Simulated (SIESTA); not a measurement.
B2W under changes of volume

One of the cells (8.191 Å³/atom); the others are scaled copies at fixed shape and fractional positions:

```xyz
3
Lattice="3.0400 0.0000 0.0000 -1.5200 2.6327 0.0000 0.0000 0.0000 3.0702" Properties=species:S:1:pos:R:3 pbc="T T T"
W     0.0000    0.0000    0.0000
B     1.5200    0.8776    1.5351
B     0.0000    1.7551    1.5351
```

| Item | Value |
| --- | --- |
| Program | SIESTA 5.4.2 |
| Functional | PBE |
| Potentials or basis | PseudoDojo 0.4 standard (PBE files) |
| Basis | DZP (energy shift 0.002 Ry) |
| Grid cutoff | 800 Ry |
| Energy shift | 0.002 Ry |
| k mesh | 10 × 10 × 9 |
| Occupations | fermi-dirac, width 0.05 eV |
| Spin | no spin polarisation |

```tsv
volume (Å³/atom)	energy over the lowest point (meV/atom)	pressure (GPa)
7.548	?	?
7.709	195.61	64.9
7.870	136.37	53.4
8.191	50.23	33.4
8.351	21.09	25.0
8.512	0.00	17.3
```

Q: What does the run at 7.548 Å³/atom give?

A: Energy over the lowest point 266.77 meV/atom; pressure 77.4 GPa.

Worked out: A Birch-Murnaghan fit of order 3 (a polynomial in V^(-2/3)) to the other rows has no minimum within the range. It gives 267.07 meV/atom at 7.548 Å³/atom, against the run's 266.77, and -dE/dV = 77.6 GPa, against 77.4.

Energies are extrapolated to zero smearing.

Caveats: semicore shells carry a single zeta, which can move pressures by several GPa and volumes by a few percent; the basis of atomic orbitals isn't converged, which shifts pressures, moduli and gaps; the cell as given lies far from equilibrium (some runs).

Cost: 6 timed runs behind this (PBE single point; inputs of 3 atoms) needed 2.3 to 2.9 min of wall time each (median 2.6 min), on one thread of Intel Xeon 6975P-C (Granite Rapids). Launch command of the longest: `siesta B2W.fdf > B2W.out 2>&1`. The hosts were shared, so the times are rough.
